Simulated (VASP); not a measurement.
# GeSe in VASP: relaxation of the atoms with PBEsol

Aim: the relaxation of the atoms of GeSe with PBEsol.

All numbers are computed with VASP 6.6.1; they aren't measurements. Logs are shortened: lines on timing, memory, paths and dates and some standing lists are left out, and cuts for length are marked.

## 1. The slab as given

The cell holds a slab with vacuum, 8 atoms: a = 4.380 Å, b = 10.790 Å, c = 17.910 Å, α = 90.00°, β = 90.00°, γ = 90.00°.

## 2. Relaxation of the atoms, PBEsol

Contents of INCAR:

```
SYSTEM = GeSe
PREC = Accurate
ENCUT = 520
EDIFF = 1E-7
ISMEAR = 0
SIGMA = 0.05
LREAL = .False.
LASPH = .True.
NELM = 100
ALGO = Normal
ISIF = 2
LWAVE = .False.
LCHARG = .False.
LDIPOL = .True.
IDIPOL = 3
DIPOL = 0.5 0.5 0.500
GGA = PS
IBRION = 2
NSW = 100
EDIFFG = -0.015
KPAR = 4
```

Contents of KPOINTS:

```
regular mesh
0
Gamma
  6 2 1
  0 0 0
```

Contents of POSCAR:

```
GeSe
1.0
    4.3800000000      0.0000000000      0.0000000000
    0.0000000000     10.7900000000      0.0000000000
    0.0000000000      0.0000000000     17.9100000000
Ge Se
4 4
Direct
    0.8940000000      0.1210000000      0.4466778336
    0.6060000000      0.6210000000      0.4466778336
    0.3940000000      0.3790000000      0.5533221664
    0.1060000000      0.8790000000      0.5533221664
    0.4970000000      0.8520000000      0.4466778336
    0.0030000000      0.3520000000      0.4466778336
    0.9970000000      0.6480000000      0.5533221664
    0.5030000000      0.1480000000      0.5533221664
```

Potentials or basis: VASP PAW PBE potentials, release 64 (Ge_d, Se).

Command:

```
> cat potpaw_PBE.64/Ge_d/POTCAR potpaw_PBE.64/Se/POTCAR > POTCAR
> mpirun -np 8 vasp_std > vasp.out
```

OUTCAR:

```text
SYSTEM = GeSe
   PREC = Accurate
   ENCUT = 520
   EDIFF = 1E-7
   ISMEAR = 0
   LREAL = .False.
   LASPH = .True.
   NELM = 100
   ISIF = 2
   GGA = PS
   IBRION = 2
   NSW = 100
   EDIFFG = -0.015

 ion  position               nearest neighbor table
   1  0.894  0.121  0.447-   6 2.54   8 2.58
   2  0.606  0.621  0.447-   5 2.54   7 2.58
   3  0.394  0.379  0.553-   8 2.54   6 2.58
   4  0.106  0.879  0.553-   7 2.54   5 2.58
   5  0.497  0.852  0.447-   2 2.54   4 2.58
   6  0.003  0.352  0.447-   1 2.54   3 2.58
   7  0.997  0.648  0.553-   4 2.54   2 2.58
   8  0.503  0.148  0.553-   3 2.54   1 2.58

  LATTYP: Found a simple orthorhombic cell.
 ALAT       =     4.3800000000
 B/A-ratio  =     2.4634703196
 C/A-ratio  =     4.0890410959

  Lattice vectors:

 A1 = (   4.3800000000,   0.0000000000,   0.0000000000)
 A2 = (   0.0000000000,  10.7900000000,   0.0000000000)
 A3 = (   0.0000000000,   0.0000000000,  17.9100000000)

Analysis of symmetry for initial positions (statically):
=====================================================================
 Subroutine PRICEL returns:
 Original cell was already a primitive cell.

 Routine SETGRP: Setting up the symmetry group for a
 simple orthorhombic supercell.

 Subroutine GETGRP returns: Found  4 space group operations
 (whereof  2 operations were pure point group operations)
 out of a pool of  8 trial point group operations.

The static configuration has the point symmetry S_2 .
 The point group associated with its full space group is C_2h.

Analysis of symmetry for dynamics (positions and initial velocities):
=====================================================================
 Subroutine PRICEL returns:
 Original cell was already a primitive cell.

 Routine SETGRP: Setting up the symmetry group for a
 simple orthorhombic supercell.

 Subroutine GETGRP returns: Found  4 space group operations
 (whereof  2 operations were pure point group operations)
 out of a pool of  8 trial point group operations.

The dynamic configuration has the point symmetry S_2 .
 The point group associated with its full space group is C_2h.

 Subroutine INISYM returns: Found  4 space group operations
 (whereof  2 operations are pure point group operations),
 and found     1 'primitive' translations

----------------------------------------------------------------------------------------

                                     Primitive cell

  volume of cell :     846.4302

  direct lattice vectors                    reciprocal lattice vectors
     4.380000000  0.000000000  0.000000000     0.228310502  0.000000000  0.000000000
     0.000000000 10.790000000  0.000000000     0.000000000  0.092678406  0.000000000
     0.000000000  0.000000000 17.910000000     0.000000000  0.000000000  0.055834729

  length of vectors
     4.380000000 10.790000000 17.910000000     0.228310502  0.092678406  0.055834729

  position of ions in fractional coordinates (direct lattice)
     0.894000000  0.121000000  0.446677834
     0.606000000  0.621000000  0.446677834
     0.394000000  0.379000000  0.553322166
     0.106000000  0.879000000  0.553322166
     0.497000000  0.852000000  0.446677834
     0.003000000  0.352000000  0.446677834
     0.997000000  0.648000000  0.553322166
     0.503000000  0.148000000  0.553322166

  ion indices of the primitive-cell ions
   primitive index   ion index
                 1           1
                 2           2
                 3           3
                 4           4
                 5           5
                 6           6
                 7           7
                 8           8

----------------------------------------------------------------------------------------

 KPOINTS: regular mesh

Automatic generation of k-mesh.
 Grid dimensions read from file:
 generate k-points for:    6    2    1

 Generating k-lattice:

  Cartesian coordinates                     Fractional coordinates (reciprocal lattice)
     0.038051750  0.000000000  0.000000000     0.166666667  0.000000000  0.000000000
     0.000000000  0.046339203  0.000000000     0.000000000  0.500000000  0.000000000
     0.000000000  0.000000000  0.055834729     0.000000000  0.000000000  1.000000000

  Length of vectors
     0.038051750  0.046339203  0.055834729

  Shift w.r.t. Gamma in fractional coordinates (k-lattice)
     0.000000000  0.000000000  0.000000000

 Subroutine IBZKPT returns following result:
 ===========================================

 Found      8 irreducible k-points:

 Following reciprocal coordinates:
            Coordinates               Weight
  0.000000  0.000000  0.000000      1.000000
  0.166667  0.000000  0.000000      2.000000
  0.333333  0.000000  0.000000      2.000000
  0.500000  0.000000  0.000000      1.000000
  0.000000  0.500000  0.000000      1.000000
  0.166667  0.500000  0.000000      2.000000
  0.333333  0.500000  0.000000      2.000000
  0.500000  0.500000  0.000000      1.000000
   k-points           NKPTS =      8   k-points in BZ     NKDIM =      8   number of bands    NBANDS=     48
   number of dos      NEDOS =    301   number of ions     NIONS =      8
   total plane-waves  NPLWV = 403200
   dimension x,y,z NGX =    36 NGY =   80 NGZ =  140
   dimension x,y,z NGXF=    72 NGYF=  160 NGZF=  280
   ions per type =               4   4
   NGX,Y,Z   is equivalent  to a cutoff of  13.66, 12.33, 13.00 a.u.
   NGXF,Y,Z  is equivalent  to a cutoff of  27.33, 24.65, 25.99 a.u.
 SYSTEM =  GeSe
   PREC   = accura    normal or accurate (medium, high low for compatibility)
   ISTART =      0    job   : 0-new  1-cont  2-samecut
   ICHARG =      2    charge: 1-file 2-atom 10-const
   ISPIN  =      1    spin polarized calculation?
   LNONCOLLINEAR =      F non collinear calculations
   LSORBIT =      F    spin-orbit coupling
   LASPH  =      T    aspherical Exc in radial PAW
   ENCUT  =  520.0 eV  38.22 Ry    6.18 a.u.   8.14 20.06 33.30*2*pi/ulx,y,z
   NELM   =    100;   NELMIN=  2; NELMDL= -5     # of ELM steps
   EDIFF  = 0.1E-06   stopping-criterion for ELM
   LREAL  =      F    real-space projection
   EDIFFG = -.1E-01   stopping-criterion for IOM
   NSW    =    100    number of steps for IOM
   IBRION =      2    ionic relax: 0-MD 1-quasi-New 2-CG
   NFREE  =      1    steps in history (QN), initial steepest desc. (CG)
   ISIF   =      2    stress and relaxation
   ISYM   =      2    0-nonsym 1-usesym 2-fastsym
   POTIM  = 0.5000    time-step for ionic-motion
   TEBEG  =    0.0;   TEEND  =   0.0 temperature during run
   PSTRESS=    0.0 pullay stress
   NELECT =      80.0000    total number of electrons
   NUPDOWN=      -1.0000    fix difference up-down
   EMIN   =  10.00;   EMAX   =-10.00  energy-range for DOS
   EFERMI =   0.00;   METHOD = LEGACY
   ISMEAR =     0;   SIGMA  =   0.05  broadening in eV -4-tet -1-fermi 0-gaus
   EFERMI_NEDOS =   21; number of points for ismear=-14 and -15
   IALGO  =     38    algorithm
   IMIX   =      4    mixing-type and parameters
     AMIX     =   0.40;   BMIX     =  1.00
     AMIX_MAG =   1.60;   BMIX_MAG =  1.00
  volume/ion in A,a.u.               =     105.80       714.00
  Fermi-wavevector in a.u.,A,eV,Ry     =   0.745718  1.409202  7.566130  0.556095
  Thomas-Fermi vector in A             =   1.841370
   LORBIT       =      0    0 simple, 1 ext, 2 COOP (PROOUT), +10 PAW based schemes
   GGA     = PS    functional components
   LHFCALC =     F    Hartree Fock is set to
   AEXX    =    0.0000 exact exchange contribution
   IVDW    =     0    specifies the selected vdW correction
   LEPSILON=     F    determine dielectric tensor
   LRPA    =     F    only Hartree local field effects (RPA)
 conjugate gradient relaxation of ions
 non-spin polarized calculation
 Gauss-broadening in eV      SIGMA  =   0.05
  energy-cutoff  :      520.00
  volume of cell :      846.43
 maximum number of plane-waves:     22844
 NGX is ok and might be reduce to    36
   NGX = 17   NGY = 41   NGZ = 67

--------------------------------------- Ionic step        1  -------------------------------------------

 number of electron      80.0000002 magnetization

 Free energy of the ion-electron system (eV)
  ---------------------------------------------------
  ext. energy  EPLUGINS =         0.00000000
  ---------------------------------------------------
  free energy    TOTEN  =       -33.12505672 eV

  energy without entropy =      -33.12505672  energy(sigma->0) =      -33.12505672

------------------------ aborting loop because EDIFF is reached ----------------------------------------

  FORCE on cell =-STRESS in cart. coord.  units (eV):
  Direction    XX          YY          ZZ          XY          YZ          ZX
  --------------------------------------------------------------------------------------
  -------------------------------------------------------------------------------------
  Total       -9.1232811     -1.3579456     -8.1014340      0.0000000     -3.1439774      0.0000000
  in kB      -17.2691316     -2.5704065    -15.3349138      0.0000000     -5.9511220      0.0000000
  external PRESSURE =     -11.7248173 kB  Pullay stress =       0.0000000 kB
[... 107 lines left out ...]
  FREE ENERGIE OF THE ION-ELECTRON SYSTEM (eV)
  ---------------------------------------------------
  free  energy   TOTEN  =       -33.9393104870 eV

  energy  without entropy=      -33.9393104870  energy(sigma->0) =      -33.93931049

 dipolmoment           0.000000      0.000000     -0.000000 electrons x Angstroem

[... ionic steps 4 to 31 ...]

--------------------------------------- Ionic step       32  -------------------------------------------

 number of electron      80.0000041 magnetization

------------------------ aborting loop because EDIFF is reached ----------------------------------------

  FORCE on cell =-STRESS in cart. coord.  units (eV):
  Direction    XX          YY          ZZ          XY          YZ          ZX
  --------------------------------------------------------------------------------------
  -------------------------------------------------------------------------------------
  Total       -7.2754332      0.3522718     -0.0783264      0.0000000      0.0617853      0.0000000
  in kB      -13.7714066      0.6668027     -0.1482613      0.0000000      0.1169511      0.0000000
  external PRESSURE =      -4.4176218 kB  Pullay stress =       0.0000000 kB
[... 69 lines left out ...]
  energy  without entropy=      -34.9977225932  energy(sigma->0) =      -34.99772259

--------------------------------------- Ionic step       34  -------------------------------------------

 number of electron      80.0000039 magnetization

 dipolmoment           0.000000      0.000000      0.000000 electrons x Angstroem

 Free energy of the ion-electron system (eV)
  ---------------------------------------------------
  ext. energy  EPLUGINS =         0.00000000
  ---------------------------------------------------
  free energy    TOTEN  =       -34.99784395 eV

  energy without entropy =      -34.99784395  energy(sigma->0) =      -34.99784395

 E-fermi :  -2.8554     XC(G=0):  -2.8894

 val. band max:       -3.1300843645   @ k =   0.1667   0.0000   0.0000
 cond. band min:      -2.4865480604   @ k =   0.0000   0.0000   0.0000
 fundamental gap:      0.6435363041
 Fermi energy:        -2.8554424595

 k-point     1 :       0.0000    0.0000    0.0000
  band No.  band energies     occupation
      1     -27.5713      2.00000
      2     -27.5711      2.00000
      3     -27.5710      2.00000
      4     -27.5695      2.00000
      5     -27.5676      2.00000
      6     -27.5655      2.00000
[... 397 lines left out ...]
     47       1.1757      0.00000
     48       1.1757      0.00000

------------------------ aborting loop because EDIFF is reached ----------------------------------------

 vacuum level on the upper side and lower side of the slab       (xc-potential included)        -0.041        -0.041

  FORCE on cell =-STRESS in cart. coord.  units (eV):
  Direction    XX          YY          ZZ          XY          YZ          ZX
  --------------------------------------------------------------------------------------
  -------------------------------------------------------------------------------------
  Total       -7.2622857      0.4002233     -0.0608879      0.0000000      0.0377774      0.0000000
  in kB      -13.7465201      0.7575683     -0.1152525      0.0000000      0.0715076      0.0000000
  external PRESSURE =      -4.3680681 kB  Pullay stress =       0.0000000 kB

 VOLUME and BASIS-vectors are now :
 -----------------------------------------------------------------------------
  energy-cutoff  :      520.00
  volume of cell :      846.43
      direct lattice vectors                 reciprocal lattice vectors
     4.380000000  0.000000000  0.000000000     0.228310502  0.000000000  0.000000000
     0.000000000 10.790000000  0.000000000     0.000000000  0.092678406  0.000000000
     0.000000000  0.000000000 17.910000000     0.000000000  0.000000000  0.055834729
[... 14 lines left out ...]
  FREE ENERGIE OF THE ION-ELECTRON SYSTEM (eV)
  ---------------------------------------------------
  free  energy   TOTEN  =       -34.9978439493 eV

  energy  without entropy=      -34.9978439493  energy(sigma->0) =      -34.99784395

 reached required accuracy - stopping structural energy minimisation

 vacuum level on the upper side and lower side of the slab         1.971         1.971
```

Wall time 54 min (8 MPI ranks of Intel Xeon Platinum 8488C (Sapphire Rapids), shared host); peak memory 0.66 GiB.

Results:

```yaml
Free_energy: -34.9978 eV
Energy_gained_by_relaxing: 234.1 meV/atom
Ionic_steps: 34
Largest_force_after_relaxing: 0.011 eV/Å
Band_gap_on_the_k_mesh: 0.64 eV, indirect (least direct gap 0.85 eV)
```

Forces in eV/Å, atoms in the order of the input:
```
Ge  -0.004 -0.007  0.004
Ge   0.004 -0.007  0.004
Ge  -0.004  0.007 -0.004
Ge   0.004  0.007 -0.004
Se  -0.007 -0.006  0.006
Se   0.007 -0.006  0.006
Se  -0.007  0.006 -0.006
Se   0.007  0.006 -0.006
```

Step by step:
```csv
step,energy change (eV),largest force (eV/Å),pressure (GPa)
1,0.0000,1.4354,-1.17
2,-0.4721,1.0882,-0.88
3,-0.8143,0.7844,-0.20
4,-1.1012,0.6797,-0.23
5,-1.6239,0.4300,-0.16
6,-1.6332,0.5006,-0.10
7,-1.6352,0.4726,-0.12
8,-1.7034,0.1955,-0.16
9,-1.7041,0.2292,-0.16
10,-1.7310,0.1911,-0.29
11,-1.7536,0.2619,-0.55
12,-1.7693,0.2503,-0.55
13,-1.8080,0.2184,-0.56
14,-1.8382,0.2130,-0.57
15,-1.8555,0.1000,-0.45
16,-1.8590,0.1153,-0.36
17,-1.8628,0.0543,-0.39
18,-1.8634,0.0439,-0.40
19,-1.8645,0.0236,-0.42
20,-1.8648,0.0293,-0.43
21,-1.8654,0.0275,-0.43
22,-1.8667,0.0228,-0.43
23,-1.8686,0.0221,-0.42
24,-1.8702,0.0383,-0.41
25,-1.8708,0.0225,-0.43
26,-1.8709,0.0245,-0.44
27,-1.8711,0.0181,-0.44
28,-1.8715,0.0203,-0.45
29,-1.8718,0.0341,-0.46
30,-1.8719,0.0314,-0.46
31,-1.8723,0.0241,-0.45
32,-1.8727,0.0176,-0.44
33,-1.8727,0.0175,-0.44
34,-1.8728,0.0110,-0.44
```

Final structure:
```
CELL_PARAMETERS angstrom
4.38000 0.00000 0.00000
0.00000 10.79000 0.00000
0.00000 0.00000 17.91000
ATOMIC_POSITIONS crystal
Ge 0.99959 0.12691 0.47862
Ge 0.50041 0.62691 0.47862
Ge 0.49959 0.37309 0.52138
Ge 0.00041 0.87309 0.52138
Se 0.50099 0.85076 0.44074
Se 0.99901 0.35076 0.44074
Se 0.00099 0.64924 0.55926
Se 0.49901 0.14924 0.55926
```

Levels at points of the mesh, in eV from the valence-band top:
| k point | band 36 | band 37 | band 38 | band 39 | band 40 | band 41 | band 42 | band 43 | band 44 | band 45 |
| --- | --- | --- | --- | --- | --- | --- | --- | --- | --- | --- |
| (0.00, 0.00, 0.00) | -1.50 | -1.42 | -1.23 | -0.59 | -0.21 | 0.64 | 0.90 | 1.12 | 1.70 | 1.86 |
| (0.50, 0.00, 0.00) | -2.26 | -1.25 | -1.25 | -0.47 | -0.47 | 2.18 | 2.18 | 2.85 | 2.85 | 3.23 |
| (0.00, 0.50, 0.00) | -1.62 | -1.33 | -1.33 | -0.69 | -0.69 | 0.68 | 0.68 | 2.07 | 2.07 | 2.90 |
| (0.50, 0.50, 0.00) | -2.04 | -1.17 | -1.17 | -1.02 | -1.02 | 2.47 | 2.47 | 2.87 | 2.87 | 3.30 |

Caveat: the PAW data sets were made with another functional, which shifts forces and pressure a little; without dispersion, layers of such crystals drift apart on relaxing, which shifts levels and gaps; volumes and pressures include the vacuum.
